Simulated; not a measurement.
## TlSe: settings compared

Launch command:

```bash
dft run input.yaml --threads 1 --pin off --max-ram 2560MiB --backend cpu --events-out ev --progress --plain --runs-dir out
```

The input file (plane waves):

```yaml
crystal:
  lattice:
    - [-4.004501, 4.004501, 3.480721]
    - [4.004501, -4.004501, 3.480721]
    - [4.004501, 4.004501, -3.480721]
  atoms:
    - { symbol: Tl, position: [0.25, 0.25, 0.0] }
    - { symbol: Tl, position: [0.75, 0.75, 0.0] }
    - { symbol: Tl, position: [0.75, 0.25, 0.5] }
    - { symbol: Tl, position: [0.25, 0.75, 0.5] }
    - { symbol: Se, position: [0.6784, 0.1784, 0.8568] }
    - { symbol: Se, position: [0.1784, 0.3216, 0.5] }
    - { symbol: Se, position: [0.3216, 0.8216, 0.1432] }
    - { symbol: Se, position: [0.8216, 0.6784, 0.5] }
  symmetry: { tolerance: 0.0003 }
kpoints:
  mp_grid: { grid: [4, 4, 4], shift: [0, 0, 0] }
magnetization:
  spin_polarized: false
scf:
  occupations: { method: fermi_dirac }
hamiltonian:
  pseudopotentials: { kind: paw }
  xc: r2scan
basis:
  ecutwfc: 500
output:
  forces: true
  stress: true
  eigenvalues: true
```

Origin of the cell: a database entry, scaled a little.

The smearing width isn't typed, so it takes its default of 0.1 eV.

Output of this run (shortened):

```
Pseudopotentials: kind: paw
Pseudopotential: Tl, paw, valence charge 13, recommended cutoff 500 eV (meta_gga), Tl.paw
Pseudopotential: Se, paw, valence charge 16, recommended cutoff 500 eV (meta_gga), Se.paw
Functional definition: r2SCAN
  exchange = r2scan_x(k0 = k0, k1 = k1, a1 = a1)
  correlation = r2scan_c
Crystal: 8 atoms, lattice volume = 223.268 Å³
Basis set: ecut = 500 eV, 5641 PW (Γ), exchange–correlation on 200×200×200 points (64 copies of the dense FFT grid, shifted against one another)
Bands: 70, of which v1, the nominal top of the filled ones, is band 58 counted from 1 (57 counted from 0)
Symmetry: 16 space group operations
Space group: I4/mcm (ITA 140), of the structure as read, at distance tolerance 1.8e-3 Å
[… 7 lines left out …]
Initial density: superposition of atomic densities (neutral atoms: chi_scale 0, normalization atom), corrected by the library's trained network
Functional: x = r2scan, c = r2scan; τ floored in thin density (d = 2e-4 eV/Å³)
SCF iter   1: F=—  HF=-67749.806601 eV  Δρ=7.25e-3  dr2=1.04e-1  dr2_τ=6.19e-2  defer=8
SCF iter   2: F=—  HF=-67749.800200 eV  Δρ=3.01e-3  dr2=1.94e-2  dr2_τ=1.45e-3  defer=32
SCF iter   3: F=—  HF=-67749.797440 eV  Δρ=6.99e-4  dr2=1.44e-3  dr2_τ=2.84e-5  defer=19
SCF iter   4: F=—  HF=-67749.797651 eV  Δρ=2.90e-4  dr2=1.34e-4  dr2_τ=1.51e-5  defer=19
SCF iter   5: F=—  HF=-67749.797721 eV  Δρ=8.79e-5  dr2=1.37e-5  dr2_τ=8.26e-7  defer=19
SCF iter   6: F=—  HF=-67749.797660 eV  Δρ=1.26e-5  dr2=4.01e-7  dr2_τ=7.34e-8  defer=19
SCF iter   7: F=-67749.797660 eV  HF=-67749.797660 eV  Δρ=3.98e-6  dr2=4.04e-8  dr2_τ=5.26e-9
SCF 1 converged in 7 iterations: F = -67749.797660 eV  dr2 = 4.04e-8
SCF converged after 7 iterations
Free energy (F): -67749.797660 eV
Harris-Foulkes:  -67749.797660 eV  (|F-HF|=1.67e-8)
Internal energy: -67749.793104 eV  (E = F + TS)
E sigma→0 (E₀):  -67749.795382 eV
Entropy (-TS):   -0.004557 eV (-0.570 meV/atom)
Fermi energy:    8.487068 eV
--- Per-component energies (eV) ---
  E_band       = -1630.418287
  E_kinetic    = 1818.592908
  E_local      = -13803.028284  (includes V_loc(G=0)·N_el)
  E_nonlocal   = -1108.300643
  E_hartree    = 6371.838883
  E_xc         = -1264.580133
  E_vxc        = -1045.104304  (∫ρ·V_xc dr)
  E_paw        = -48476.309653  (= ΣΔE_a)
  E_vpaw       = -304.584863  (= ΣTr[D̂ρ^β])
  E_aug_tail   = -0.000755  (compensation charges beyond the density's cutoff)
  E_vtau       = 68.325667  (kinetic-family band-sum trace: ∫τ·v_τ [+ j·A + Jᵃ·Aᵃ] dr)
  E_ewald      = -11285.105389
  E_core_change = -2.900037  (= ΣΔE_core)
  E_smearing   = -0.004557  (= −TS)
  Σ components = -67749.797660   (vs F -67749.797660, Δ=0.00e0)
--- Forces (eV/Å), atoms counted from 1 ---
  atom   1  Tl    -0.000000     0.000000    -0.000000
[… 2 lines left out …]
  atom   4  Tl    -0.000000     0.000000    -0.000000
  atom   5  Se     0.164976     0.164976     0.000000
  atom   6  Se    -0.164976     0.164976    -0.000000
  atom   7  Se    -0.164976    -0.164976    -0.000000
  atom   8  Se     0.164976    -0.164976     0.000000
  max |Σ_I F_I| component: 8.33e-17 eV/Å
--- Stress (GPa, compression-positive) ---
        1.972508      -0.000000      -0.000000
       -0.000000       1.972508      -0.000000
       -0.000000      -0.000000       2.564660
  P = ⅓ Tr σ = 2.1699 GPa (21.699 kbar)
```

The same input was run again with these changes:

1. `scf.initial_density.chi_scale` default → 0.3; `kpoints.mp_grid.grid` [4, 4, 4] → [2, 2, 2]; `hamiltonian.xc` r2scan → revpbe
2. `hamiltonian.xc` r2scan → lda
3. `scf.initial_density.chi_scale` default → 0.0; `hamiltonian.xc` r2scan → revpbe
4. `scf.mixing` default → { algorithm: anderson, beta: 0.001, ndim: 1 }; `scf.max_iter` default → 50

```
 run        end  SCF iterations  P (GPa)  max force component (eV/Å)  moment (μB)  ΔE(σ→0) (meV/atom)
base  converged               7     2.17                       0.165            –                   0
   1  converged              10     5.04                       0.343            –                   –
   2  converged               7    -1.24                       0.125            –                   –
   3  converged               8     4.94                       0.349            –                   –
   4  converged              37     2.17                       0.165            –                0.00
```

Energies are compared only where functional, datasets, charge and starting cell are the same.

Not properties of the system: run 1 (too coarse or loose: `kpoints.mp_grid.grid` = [2, 2, 2]).

Caveats of the base run: no spin-orbit coupling, though heavy elements are present.

Run 1: forces of this functional can be a tenth off on datasets made under PBE; the k mesh is coarse if the cell is a metal.
Run 3: forces of this functional can be a tenth off on datasets made under PBE.

Time of the base run: 13 s of wall time on 1 CPU thread(s) of a shared host, from the program's own first density.
